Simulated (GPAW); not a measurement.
Crystal: HfN.

```xyz
2
Lattice="0.0000 2.2560 2.2560 2.2560 0.0000 2.2560 2.2560 2.2560 0.0000" Properties=species:S:1:pos:R:3 pbc="T T T"
Hf    0.0000    0.0000    0.0000
N     2.2560    2.2560    2.2560
```

* Program: GPAW 26.7.0
* Task: relaxation of cell and atoms
* Functional: PBE
* Potentials or basis: GPAW PAW data sets (gpaw-data 1.2.1)
* Cutoff: 800 eV
* Basis: pw
* k mesh: 10 × 10 × 10
* Occupations: fermi-dirac, width 0.05 eV
* Spin: no spin polarisation

At the start: pressure 6.7 GPa; volume 11.48 Å³/atom.

Problem. How do energy, volume and symmetry change on relaxing?

Solution. Over 19 steps the energy falls by 6.5 meV/atom and the volume is 11.75 Å³/atom (+2.3 %); space group Fm-3m (No. 225, to 0.05 Å).

The path:
| step | energy change (eV) | largest force (eV/Å) | pressure (GPa) | volume (Å³) |
| --- | --- | --- | --- | --- |
| 1 | 0.0000 | 0.0000 | 6.72 | 22.96 |
| 2 | -0.0064 | 0.0000 | 4.58 | 23.13 |
| 3 | -0.0123 | 0.0000 | 1.13 | 23.41 |
| 4 | -0.0123 | 0.0000 | -2.47 | 23.73 |
| 5 | -0.0125 | 0.0000 | -2.29 | 23.71 |
| 6 | -0.0129 | 0.0000 | -1.94 | 23.68 |
| 7 | -0.0131 | 0.0000 | -1.46 | 23.64 |
| 8 | -0.0131 | 0.0000 | -0.85 | 23.59 |
| 9 | -0.0131 | 0.0000 | -0.18 | 23.53 |
| 10 | -0.0128 | 0.0000 | 0.51 | 23.47 |
| 11 | -0.0128 | 0.0000 | 0.50 | 23.47 |
| 12 | -0.0128 | 0.0000 | 0.48 | 23.47 |
| 13 | -0.0128 | 0.0000 | 0.45 | 23.47 |
| 14 | -0.0129 | 0.0000 | 0.42 | 23.47 |
| 15 | -0.0129 | 0.0000 | 0.37 | 23.48 |
| 16 | -0.0129 | 0.0000 | 0.32 | 23.48 |
| 17 | -0.0129 | 0.0000 | 0.26 | 23.49 |
| 18 | -0.0129 | 0.0000 | 0.19 | 23.49 |
| 19 | -0.0130 | 0.0000 | 0.11 | 23.50 |

Final structure:
```
Hf N
1.0
     0.00000    2.27344    2.27344
     2.27344    0.00000    2.27344
     2.27344    2.27344    0.00000
Hf N
1 1
Direct
  0.00000 0.00000 0.00000
  0.50000 0.50000 0.50000
```

Caveat: the real-space grid changes only in steps as the cell moves.

The PBE cell relaxation behind this (2 atoms in its input) took 5.5 min (wall time) on one thread of Arm Neoverse V1. The host was shared, so the time is rough.
